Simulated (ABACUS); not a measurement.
# TiMo (Cmmm) in ABACUS: further runs

One crystal, TiMo, is run at these levels: PBEsol, PBE; tasks: equation of state.

Program: ABACUS 3.10.1. These are calculated values, not measurements. Logs are shortened: lines on timing, memory, paths and dates and some standing lists are left out, and cuts for length are marked.

**1. The crystal as given**

The structure is orthorhombic, space group Cmmm (No. 65). Conventional cell: a = 3.187 Å, b = 4.721 Å, c = 4.251 Å, α = 90.00°, β = 90.00°, γ = 90.00°. Mo (site symmetry mmm) has 4 Ti at 2.66 Å and 4 Mo at 2.85 Å as nearest neighbours. Ti (site symmetry mmm) is surrounded by 4 Mo at 2.66 Å and 4 Ti at 2.85 Å.

The cell comes from a database or a generator and needn't be the stable form of this composition.

**2. Equation of state, PBEsol, 15.03 Å³/atom (volume scaled by 0.94)**

The input, INPUT:

```
INPUT_PARAMETERS
suffix              TiMo
calculation         scf
basis_type          pw
pseudo_dir          ./
symmetry            1
dft_functional      pbesol
ecutwfc             84
pseudo_rcut         7
nspin               1
nbands              17
ks_solver           dav
smearing_method     fd
smearing_sigma      0.00367493
scf_thr             1e-08
scf_nmax            100
mixing_type         broyden
mixing_beta         0.7
cal_force           1
cal_stress          1
kpar                4
```

The input, STRU:

```
ATOMIC_SPECIES
Mo 95.9500 Mo.upf
Ti 47.8670 Ti.upf

LATTICE_CONSTANT
1.8897261246

LATTICE_VECTORS
1.5610409944 -2.3122374295 0.0000000000
1.5610409944 2.3122374295 0.0000000000
0.0000000000 0.0000000000 4.1639477367

ATOMIC_POSITIONS
Direct

Mo
0.0
1
0.0000000000 0.0000000000 0.0000000000 1 1 1

Ti
0.0
1
0.5000000000 0.5000000000 0.5000000000 1 1 1
```

The input, KPT:

```
K_POINTS
0
Gamma
10 10 6 0 0 0
```

Potentials or basis: PseudoDojo NC SR 0.4.1 PBEsol standard, plane waves.

Launch:

```
> OMP_NUM_THREADS=1 mpirun -np 4 abacus > log
```

running log:

```text
ABACUS v3.10.1

               Atomic-orbital Based Ab-initio Computation at UStc

 ------------------------------------------------------------------------------------

 READING GENERAL INFORMATION
                           global_out_dir = OUT.TiMo/
                           global_in_card = INPUT
                               pseudo_dir = ./
                              orbital_dir =
                                    DSIZE = 4
                                    GSIZE = 1

 READING UNITCELL INFORMATION
                                    ntype = 2
                  lattice constant (Bohr) = 1.88973
              lattice constant (Angstrom) = 1

 READING ATOM TYPE 1
                               atom label = Mo
                      L=0, number of zeta = 1
                      L=1, number of zeta = 1
                      L=2, number of zeta = 1
             number of atom for this type = 1

 READING ATOM TYPE 2
                               atom label = Ti
                      L=0, number of zeta = 1
                      L=1, number of zeta = 1
                      L=2, number of zeta = 1
             number of atom for this type = 1

                        TOTAL ATOM NUMBER = 2
DIRECT COORDINATES
    atom                   x                   y                   z     mag                  vx                  vy                  vz
taud_Mo1            0.0000000000        0.0000000000        0.0000000000  0.0000        0.0000000000        0.0000000000        0.0000000000
taud_Ti1            0.5000000000        0.5000000000        0.5000000000  0.0000        0.0000000000        0.0000000000        0.0000000000

                          Volume (Bohr^3) = 202.852
                             Volume (A^3) = 30.0595

 Lattice vectors: (Cartesian coordinate: in unit of a_0)
             +1.56104            -2.31224                  +0
             +1.56104            +2.31224                  +0
                   +0                  +0            +4.16395
 Reciprocal vectors: (Cartesian coordinate: in unit of 2 pi/a_0)
            +0.320299           -0.216241                  +0
            +0.320299           +0.216241                  -0
                   -0                  -0           +0.240157
 The esolver type has been set to : ksdft_pw

                PAO radial cut off (Bohr) = 7

 Read in pseudopotential file is Mo.upf
                     pseudopotential type = NC
          exchange-correlation functional = PBESOL
                 nonlocal core correction = 1
                        valence electrons = 14
                                     lmax = 2
                           number of zeta = 4
                     number of projectors = 6
                           L of projector = 0
[... 5 lines left out ...]
                PAO radial cut off (Bohr) = 7

 Read in pseudopotential file is Ti.upf
                     pseudopotential type = NC
[... 193 lines left out ...]
 projector 5 L=2
 projector 6 L=2
      TOTAL NUMBER OF NONLOCAL PROJECTORS = 36

 Init Non-Local PseudoPotential table :
 Init Non-Local-Pseudopotential done.

                                     npwx = 2667

 Make real space PAO into reciprocal space.
       max mesh points in Pseudopotential = 701
     dq(describe PAO in reciprocal space) = 0.01
                                    max q = 1104

 number of pseudo atomic orbitals for Mo is 4
WARNING: norm of atomic wavefunction # 3 of atomic type Mo is 0.999077, renormalized
WARNING: norm of atomic wavefunction # 4 of atomic type Mo is 0.989366, renormalized

 number of pseudo atomic orbitals for Ti is 4
WARNING: norm of atomic wavefunction # 3 of atomic type Ti is 0.999523, renormalized
WARNING: norm of atomic wavefunction # 4 of atomic type Ti is 0.990928, renormalized

 -------------------------------------------
 SELF-CONSISTENT
 -------------------------------------------
                                 init_chg = atomic

 PW ALGORITHM --------------- ION=   1  ELEC=   1--------------------------------

 Density error is 0.583498279003
                          Error Threshold = 0.01
----------------------------------------------------------
     Energy           Rydberg                 eV
----------------------------------------------------------
 E_KohnSham     -258.8649689395      -3522.0385901703
 E_Harris       -262.7782749246      -3575.2818495855
 E_Fermi        1.3946975489         18.9758336513
----------------------------------------------------------
[... 87 lines left out ...]
 Density error is 3.82472955261e-09
                          Error Threshold = 6.90937164003e-11
----------------------------------------------------------
     Energy           Rydberg                 eV
----------------------------------------------------------
 E_KohnSham     -259.1676103793      -3526.1562382018
 E_KS(sigma->0) -259.1670274020      -3526.1483063895
 E_Harris       -259.1677013385      -3526.1574757660
 E_band         -12.6152796881       -171.6396856214
 E_one_elec     -51.3972623348       -699.2956293538
 E_Hartree      39.8640766402        542.3785878149
 E_xc           -37.9491579573       -516.3247825218
 E_Ewald        -209.6841007728      -2852.8985505165
 E_entropy(-TS) -0.0011659545        -0.0158636246
 E_descf        0.0000000000         0.0000000000
 E_exx          0.0000000000         0.0000000000
 E_Fermi        1.3585191337         18.4836010599
----------------------------------------------------------

 charge density convergence is achieved
 final etot is -3526.1562382 eV
 EFERMI = 18.48360106 eV

 STATE ENERGY(eV) AND OCCUPATIONS    NSPIN == 1
 1/31 kpoint (Cartesian) = 0.0000 0.0000 0.0000 (2667 pws)
       1       -41.7064     0.00333333
       2       -37.4836     0.00333333
       3       -16.1206     0.00333333
       4       -15.4834     0.00333333
       5       -15.2734     0.00333333
       6       -13.5951     0.00333333
[... 9 lines left out ...]
      16        21.0506    1.68249e-25
[... 82 lines left out ...]
       4       -15.7608     0.00666667
       5       -15.4207     0.00666667
       6       -14.1997     0.00666667
[... 9 lines left out ...]
      16        21.0608    2.74366e-25
      17        21.8299    5.73304e-32

[... levels at 25 further k points ...]

------------------------------------------------------------------------------------------
 TOTAL-FORCE (eV/Angstrom)
------------------------------------------------------------------------------------------
                       Mo1         0.0000000000         0.0000000000         0.0000000000
                       Ti1         0.0000000000         0.0000000000         0.0000000000
------------------------------------------------------------------------------------------

----------------------------------------------------------------
 TOTAL-STRESS (KBAR)
----------------------------------------------------------------
        49.9888658848         0.0000000000         0.0000000000
         0.0000000000        35.5612450834         0.0000000000
         0.0000000000         0.0000000000        61.3582131214
----------------------------------------------------------------
 TOTAL-PRESSURE: 48.969441 KBAR

 --------------------------------------------
 !FINAL_ETOT_IS -3526.1562382017796153 eV
 --------------------------------------------
```

stdout:

```text
ABACUS v3.10.1

               Atomic-orbital Based Ab-initio Computation at UStc

%%%%%%%%%%%%%%%%%%%%%%%%%%%%%%%%%%%%%%%%%%%%%%%%%%%%%%%%%%%%%%%%%%%%%%%%%%%%%%%%%%%%%%%%%%%%%%%%%%%%%%%%%
 Warning: the number of valence electrons in pseudopotential > 6 for Mo: [Kr] 4d5 5s1
[... 36 lines left out ...]
 TOTAL-STRESS (KBAR)
----------------------------------------------------------------
        49.9888658848         0.0000000000         0.0000000000
         0.0000000000        35.5612450834         0.0000000000
         0.0000000000         0.0000000000        61.3582131214
----------------------------------------------------------------
 TOTAL-PRESSURE: 48.969441 KBAR
```

Run time: 9.7 s. Hardware: 4 MPI ranks of Intel Xeon 6975P-C (Granite Rapids), shared host; peak memory 0.4 GiB.

What came out:

```
Free energy            : -3526.1562 eV
Pressure               : 4.9 GPa
Band gap on the k mesh : none (metal or under the smearing width)
```

Caveat: there are fewer bands than atomic start orbitals, so a level may be missed at k points of high symmetry.

**3. Equation of state, PBEsol, 15.35 Å³/atom (volume scaled by 0.96)**

INPUT is that of step 2.

Edit STRU of step 2 so:

```diff
@@ -8,5 +8,5 @@
 LATTICE_VECTORS
-1.5610409944 -2.3122374295 0.0000000000
-1.5610409944 2.3122374295 0.0000000000
-0.0000000000 0.0000000000 4.1639477367
+1.5720346031 -2.3285213281 0.0000000000
+1.5720346031 2.3285213281 0.0000000000
+0.0000000000 0.0000000000 4.1932722785
```

KPT is that of step 2.

Potentials or basis: PseudoDojo NC SR 0.4.1 PBEsol standard, plane waves.

Launch:

```
> OMP_NUM_THREADS=1 mpirun -np 4 abacus > log
```

It took 12 s on 4 MPI ranks of Intel Xeon 6975P-C (Granite Rapids), shared host; peak memory 0.4 GiB.

The run converged. Its results:

| Property | Result |
| --- | --- |
| Free energy | -3526.1674 eV |
| Pressure | 0.7 GPa |
| Band gap on the k mesh | none (metal or under the smearing width) |

Caveat: there are fewer bands than atomic start orbitals, so a level may be missed at k points of high symmetry.

**4. Equation of state, PBEsol, 15.67 Å³/atom (volume scaled by 0.98)**

INPUT is that of step 3.

Edit STRU of step 3 so:

```diff
@@ -8,5 +8,5 @@
 LATTICE_VECTORS
-1.5720346031 -2.3285213281 0.0000000000
-1.5720346031 2.3285213281 0.0000000000
-0.0000000000 0.0000000000 4.1932722785
+1.5828765636 -2.3445806034 0.0000000000
+1.5828765636 2.3445806034 0.0000000000
+0.0000000000 0.0000000000 4.2221923116
```

KPT is that of step 3.

Launch:

```
> OMP_NUM_THREADS=1 mpirun -np 4 abacus > log
```

It took 12 s on 4 MPI ranks of Intel Xeon 6975P-C (Granite Rapids), shared host; peak memory 0.4 GiB.

It converged, with:

* Free energy: -3526.1626 eV
* Pressure: -3.1 GPa
* Band gap on the k mesh: none (metal or under the smearing width)

Caveat: there are fewer bands than atomic start orbitals, so a level may be missed at k points of high symmetry.

(Part 1 of 2 ends here.)
